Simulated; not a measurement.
**Si7Ge (P-43m) under several functionals**

Plane-wave DFT with scalar-relativistic PAW potentials. The same structure was relaxed (cell and atoms, symmetry kept) in separate runs at each level. These elements form no stable ordered compound, so the cell is a model of their alloys at best. No spin polarisation.

```tsv
level	cutoff (eV)	k mesh	V (Å³/atom)	a (Å)	gap (eV)
LDA	420	8×8×8	19.955	5.425	0.26
PBEsol	420	8×8×8	20.337	5.459	0.28
PBE	420	8×8×8	20.805	5.501	0.42
```

Where does r2SCAN (500 eV, k mesh 8×8×8) fall?

V (Å³/atom) 20.436, a (Å) 5.468, gap (eV) 0.59. Its volume is between those of PBEsol and PBE. The usual order of volumes, LDA < PBEsol < PBE, holds here (19.955, 20.337, 20.805 Å³/atom). As a rule LDA overbinds; PBEsol, built on the gradient expansion of slowly varying densities, lies between LDA and PBE; PBE's stronger gradient term for exchange weakens bonds. r2SCAN lies 1.8 % under PBE in volume. Each gap belongs to its own cell, so it mixes the functional's effect with that of the volume; gaps are the least found on the k mesh or on a band path.

Run times: 4 timed runs behind this (inputs of 8 atoms) needed 15 to 46 s of wall time each, on 2 to 4 threads of various AMD EPYC, Arm Neoverse and Intel Xeon processors. The hosts were shared with other jobs. The program was a development build.
